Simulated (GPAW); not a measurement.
CuPd, 2 atoms in the cell. It takes space group R-3m (No. 166, trigonal). Conventional cell: a = 2.709 Å, b = 2.709 Å, c = 12.657 Å, α = 90.00°, β = 90.00°, γ = 120.00°. Pd (site symmetry -3m) is surrounded by 6 Cu at 2.63 Å and 6 Pd at 2.71 Å. Cu (site symmetry -3m) is surrounded by 6 Pd at 2.63 Å and 6 Cu at 2.71 Å. The cell comes from a database or a generator and needn't be the stable form of this composition.

| Item | Value |
| --- | --- |
| Program | GPAW 26.7.0 |
| Task | equation of state |
| Functional | r2SCAN |
| Potentials or basis | GPAW PAW data sets (gpaw-data 1.2.1) |
| Cutoff | 600 eV |
| Basis | pw |
| k mesh | 8 × 8 × 8 |
| Occupations | fermi-dirac, width 0.05 eV |
| Spin | no spin polarisation |
| Ranks | 4 |
| Maxiter | 150 |
| Eos scales | [0.94, 0.96, 0.98, 1.0, 1.02, 1.04, 1.06] |

Potentials or basis: GPAW PAW data sets (gpaw-data 1.2.1), pw.

Command:

```console
$ OMP_NUM_THREADS=1 mpirun -n 4 gpaw python run.py
```

Hardware: 4 MPI ranks on Arm Neoverse V2, with other jobs on the host.

Estimate the wall time of this run.

Run time: 7.8 min on 4 MPI ranks on Arm Neoverse V2, with other jobs on the host, peak memory 0.58 GiB a rank. Counts: scf iterations 84, plane waves 852, bands 26, k points 65.
